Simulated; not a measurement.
Crystal: SrMn2P2.

```
Sr Mn P
1.0
     3.85173    0.00000    0.00000
    -1.92586    3.33569    0.00000
     0.00000    0.00000    7.12575
Sr Mn P
1 2 2
Direct
  0.00000 0.00000 0.00000
  0.33333 0.66667 0.61223
  0.66667 0.33333 0.38777
  0.33333 0.66667 0.29406
  0.66667 0.33333 0.70594
```

The cell is a database's computed one.

* Program: an electronic-structure code
* Task: relaxation of cell and atoms
* Functional: LDA
* Potentials or basis: built-in PAW
* Cutoff: 420 eV (not typed: the program's choice for these potentials)
* k mesh: 6 × 6 × 3
* Occupations: fermi-dirac, width 0.05 eV
* Spin: collinear spin, ferromagnetic start
* Starting moments: [0.0, 4.0, 4.0, 0.0, 0.0] μB

At the start: volume 18.31 Å³/atom.

Where does the relaxation end?

It ends after 7 steps and the volume is 16.72 Å³/atom (-8.7 %); space group P-3m1 (No. 164, to 0.05 Å); moment 2.71 μB per cell.

The path:
```tsv
step	energy change (eV)	largest force (eV/Å)	volume (Å³)
1	0.0000	0.6357	91.55
2	-0.1892	0.7499	84.38
3	-0.2486	0.1846	83.55
4	-0.2527	0.0727	83.60
5	-0.2541	0.0124	83.60
6	-0.2541	0.0005	83.62
7	-0.2529	0.0006	83.62
```

Final structure:
```xyz
5
Lattice="3.7222 0.0000 0.0000 -1.8611 3.2235 0.0000 0.0000 0.0000 6.9688" Properties=species:S:1:pos:R:3 pbc="T T T"
Sr    0.0000    0.0000    0.0000
Mn    0.0000    2.1490    4.2706
Mn    1.8611    1.0745    2.6983
P     0.0000    2.1490    2.0798
P     1.8611    1.0745    4.8890
```

Caveat: the plane-wave basis is chosen anew once the cell has moved, so the energies of steps on either side of that aren't comparable; only a ferromagnetic start was run, and an antiferromagnetic order may lie lower in energy; the PAW data sets come from PBE, with cores solved anew for the run's functional, which leaves a small shift of forces and pressure.

Run time: the LDA cell relaxation behind this (5 atoms in its input) took 9.5 s on 2 threads of AMD EPYC 9B45 (Zen 5), with a peak memory of 0.51 GiB. Launch command: `dft run input.yaml --threads 2 --pin off --max-ram 5632MiB --backend cpu --events-out ev --progress --plain --runs-dir out`. The host was shared, and the program was a development build.
